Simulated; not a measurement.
Two runs on N

The geometry is COD entry 1531482, unchecked; take it as a test cell.

First run: DFT, PBE, all-electron LAPW, scalar-relativistic.

Command: `dft run input.yaml --threads 1 --pin off --max-ram 3072MiB --backend cpu --events-out ev --progress --plain --runs-dir out` The run took 47 s on 1 thread of Arm Neoverse V1 (shared host).

```yaml
crystal:
  lattice:
    - [4.749, 0.0, 0.0]
    - [0.0, 7.873, 0.0]
    - [0.0, 0.0, 3.541]
  atoms:
    - { symbol: "N", position: [0.0205, 0.25, 0.6348] }
    - { symbol: "N", position: [0.9795, 0.75, 0.3652] }
    - { symbol: "N", position: [0.4795, 0.75, 0.1348] }
    - { symbol: "N", position: [0.5205, 0.25, 0.8652] }
kpoints:
  mp_grid: { grid: [6, 4, 8] }
  band_path:
    path:
      - [0.0, 0.0, 0.0]
      - [0.5, 0.0, 0.0]
      - [0.5, 0.5, 0.0]
      - [0.0, 0.5, 0.0]
      - [0.0, 0.0, 0.0]
      - [0.0, 0.0, 0.5]
      - [0.5, 0.0, 0.5]
      - [0.5, 0.5, 0.5]
      - [0.0, 0.5, 0.5]
    npoints: 14
scf:
  occupations: { method: fermi_dirac, width: 0.03 }
hamiltonian:
  xc: pbe
  pseudopotentials: { kind: all_electron, lapw: { basis_error: 0.0005 } }
output:
  forces: true
  stress: true
  eigenvalues: true
  populations: true
  dos: { projected: true, de: 0.2, e_range: [-14, 8] }
```

Result: converged; pressure -10.64 GPa; largest force 0.841 eV/Å; no gap on the k mesh; 7 SCF iterations.

The input is then changed:

```diff
@@ -25,6 +25,8 @@
 scf:
   occupations: { method: fermi_dirac, width: 0.03 }
+  convergence: { dr2_threshold: 0.0001 }
+  lower_state_search: light
 hamiltonian:
-  xc: pbe
+  xc: lda
   pseudopotentials: { kind: all_electron, lapw: { basis_error: 0.0005 } }
 output:
@@ -33,4 +35,3 @@
   eigenvalues: true
   populations: true
-  dos: { projected: true, de: 0.2, e_range: [-14, 8] }
```

Task: Predict the outcome of the changed run.

Result: It converged; pressure -12.05 GPa; largest force 0.924 eV/Å; no gap on the k mesh; 6 SCF iterations.
